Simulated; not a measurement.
# Stress against strain in ZrO2

```xyz
6
Lattice="3.5961 0.0000 0.0000 0.0000 3.5961 0.0000 0.0000 0.0000 5.1770" Properties=species:S:1:pos:R:3 pbc="T T T"
Zr    0.0000    0.0000    0.0000
Zr    1.7980    1.7980    2.5885
O     0.0000    1.7980    1.0509
O     0.0000    1.7980    3.6394
O     1.7980    0.0000    1.5376
O     1.7980    0.0000    4.1261
```

Atoms are numbered in the order listed.

The cell is COD entry 2300612, as deposited and not checked against the literature; nothing was relaxed.

Method: DFT, PBEsol, all-electron LAPW, scalar-relativistic.

Sampling and basis: a Γ-centred 6×6×4 k mesh, Fermi–Dirac smearing of 0.01 eV, basis error target 0.5 meV/atom, no spin polarisation.

The strain is applied along the Cartesian axes of the cell as listed (the other components stay zero). Fractional coordinates are held (clamped ions).

σ is the change of stress from the unstrained cell, whose pressure is -2.02 GPa (positive in compression); in σ tension is positive, so slopes are stress–strain coefficients at that pressure.

Only quantities that a quadratic follows smoothly over the whole series are listed; rougher ones are left out.

```csv
εzz,σzz (GPa),σxx (GPa)
-0.0300,-14.16,-3.78
-0.0200,-9.20,-2.44
0.0000,0.00,0.00
0.0100,4.26,1.11
0.0200,8.32,2.15
0.0300,12.19,3.12
```

Q: Fit the series and read off the stiffness at zero strain.

A: Least-squares fits y = p0 + p1 x + p2 x² to the rows give σzz (GPa): p1 = 439, p2 = -1100; σxx (GPa): p1 = 115, p2 = -370. So C33 = 439 GPa and C13 = 115 GPa, for these axes.

Q: One run, at εzz = -0.0100, is withheld. Predict its row.

A: The fits give -4.50, -1.19; the run gave -4.48, -1.18.

Time and hardware: 7 timed runs behind this (inputs of 6 atoms) took 16 to 50 s of wall time each (median 46 s), on 2 threads of various Arm Neoverse and Intel Xeon processors. Launch command: `dft run input.yaml --threads 2 --pin off --max-ram 8192MiB --backend cpu --events-out ev --progress --plain --runs-dir out`. The hosts were shared, and the program was a development build.
